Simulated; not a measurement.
Theory: DFT PBE, scalar-relativistic, plane waves, PAW. Settings: cutoff 420 eV, Γ-centred meshes spaced at most about 0.3 Å⁻¹, and about 0.25 Å⁻¹ or finer for metals (2π included), Gaussian smearing. Spin is collinear.

All energies are static (0 K, no zero-point motion).

Question: Order these relaxed structures of CrI2 by energy, lowest first, with the energy over the lowest of them.
A.
(parallel moments up to 3.6 μB)
Space group C2/m (No. 12). a = 7.883 Å, b = 3.945 Å, c = 8.316 Å, α = 90.00°, β = 114.40°, γ = 90.00°
```csv
atom,site,symmetry,x,y,z
Cr,2a,2/m,0.0000,0.0000,0.0000
I,4i,m,0.2812,0.0000,0.7847
```

B.
(parallel moments up to 3.7 μB)
Space group P4/mmm (No. 123). a = 4.166 Å, b = 4.166 Å, c = 5.508 Å, α = 90.00°, β = 90.00°, γ = 90.00°
```csv
atom,site,symmetry,x,y,z
Cr,1a,4/mmm,0.0000,0.0000,0.0000
I,1b,4/mmm,0.0000,0.0000,0.5000
I,1c,4/mmm,0.5000,0.5000,0.0000
```

C.
(parallel moments up to 3.7 μB)
Space group Cmc2_1 (No. 36). a = 4.179 Å, b = 7.008 Å, c = 14.814 Å, α = 90.00°, β = 90.00°, γ = 90.00°
```json
{"atom": "Cr", "site": "4a", "symmetry": "m..", "x": "0.5000", "y": "0.8370", "z": "0.1204"}
{"atom": "I", "site": "4a", "symmetry": "m..", "x": "0.5000", "y": "0.1617", "z": "0.2293"}
{"atom": "I", "site": "4a", "symmetry": "m..", "x": "0.5000", "y": "0.4876", "z": "0.5113"}
```

Answer: A (0 meV/atom), C (25 meV/atom), B (191 meV/atom). Counting I atoms around Cr (those within 1.25 times the shortest such distance or 1.15 times the sum of covalent radii; a plus sign parts nearer from farther groups): A has Cr 4+2; C has Cr 6; B has Cr 6. Origin: A, reached from a Materials Project cell; B, invented; C, reached from a cell as deposited in COD.

The k mesh leaves some 4 meV/atom of noise in the energy of each metallic cell. Weakly bound directions are ill-defined at this level, which has no dispersion term (C2/m, Cmc2_1), and this can change margins and order among such cells. These runs have no spin–orbit coupling, which can matter for I. No Hubbard U is applied to the 3d shell of Cr. Another magnetic order may lie lower. Cells relaxed within their symmetry can be saddle points. Some candidate types were left out of the draw beforehand, so a known form may be missing.
